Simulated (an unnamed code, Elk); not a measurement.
# HgTe: Kohn–Sham core eigenvalues

```yaml
crystal:
  lattice:
    - [0.00000, 2.92150, 2.92150]
    - [2.92150, 0.00000, 2.92150]
    - [2.92150, 2.92150, 0.00000]
  atoms:
    - { symbol: Hg, position: [0.00000, 0.00000, 0.00000] }
    - { symbol: Te, position: [0.50000, 0.50000, 0.50000] }
```

Atoms are numbered in the order listed.

The conventional cell has a = 5.843 Å, b = 5.843 Å, c = 5.843 Å, α = 90.00°, β = 90.00°, γ = 90.00°. Hg (atom 1) has 6 Te at 2.92 Å as nearest neighbours. Te (atom 2) has 6 Hg at 2.92 Å as nearest neighbours.

The geometry is COD entry 1538296, unchecked; take it as a test cell.

Computed with DFT, PBE, all-electron APW+lo, Dirac cores, scalar-relativistic bands (Elk 11.2.3 with local patches).

Sampling and basis: a Γ-centred 10×10×10 k mesh, Fermi–Dirac smearing of 0.0816 eV, R·Kmax = 8 on the mean sphere radius, lmax = 10, no spin polarisation; the unnamed code's LAPW agrees with Elk's plain run of this crystal in finding no gap (where the two part, Elk's levels and gaps are left out).

Levels are Kohn–Sham eigenvalues in eV below the Fermi level. Cores are solved by the Dirac equation on point nuclei, without Breit or QED terms; the bands are scalar-relativistic. These are initial-state values: measured binding energies are usually larger (except deep s levels of the heaviest atoms), while splittings and shifts carry over better.

Hg1 (sphere radius 2.64 bohr, 78.65 e inside): 1s 83047.0, 2s 14704.4, 2p1/2 14105.3, 2p3/2 12157.2, 3s 3487.2, 3p1/2 3217.9, 3p3/2 2786.4, 3d3/2 2341.9, 3d5/2 2249.4, 4s 764.79, 4p1/2 649.45, 4p3/2 545.24, 4d3/2 357.06, 4d5/2 337.63, 4f5/2 95.48, 4f7/2 91.28, 5s 115.19

(1) List the core levels of Te2.

(2) What are the spin–orbit splittings of the core shells of Te2?

Shifts from these values (positive: deeper below the Fermi level) under changes of the run:

| change | Hg1 1s (eV) | Hg1 5s (eV) | Te2 1s (eV) | Te2 4p3/2 (eV) |
| --- | --- | --- | --- | --- |
| functional revPBE | ? | -0.01 | +1.20 | +0.06 |
| volume scaled by 0.98 | +0.08 | +0.09 | +0.04 | +0.05 |
| volume scaled by 1.04 | -0.14 | -0.16 | -0.08 | -0.09 |
| volume scaled by 1.02 | -0.07 | -0.08 | -0.04 | -0.05 |
| volume scaled by 0.96 | +0.16 | +0.18 | +0.09 | +0.11 |
| volume scaled by 0.94 | +0.24 | +0.27 | +0.14 | +0.16 |
| volume scaled by 1.01 | -0.04 | -0.04 | -0.02 | -0.02 |
| volume scaled by 0.99 | +0.04 | +0.04 | +0.02 | +0.03 |
| volume scaled by 1.06 | -0.21 | -0.23 | -0.12 | -0.14 |
| functional AM05 | -62.01 | +0.07 | -33.42 | ? |

(3) Fill in "Te2 4p3/2 (eV)" for the row "functional AM05".

(4) Give the missing entry: row "functional revPBE", column "Hg1 1s (eV)".

Results:

(1) 1s 31602.4, 2s 4840.7, 2p1/2 4534.9, 2p3/2 4260.4, 3s 959.57, 3p1/2 833.89, 3p3/2 782.73, 3d3/2 561.12, 3d5/2 550.42, 4s 159.53, 4p1/2 116.34, 4p3/2 106.64.

(2) 2p 274.5 eV, 3p 51.2 eV, 3d 10.7 eV, 4p 9.7 eV.

(3) -0.26.

(4) +1.95.

Wall times with 2 atoms in the input: unnamed code, 49 s, on one thread of Arm Neoverse N1 (where recorded). Each time covers all that its run computed. Some hosts were shared with other jobs. The unnamed code was a development build.
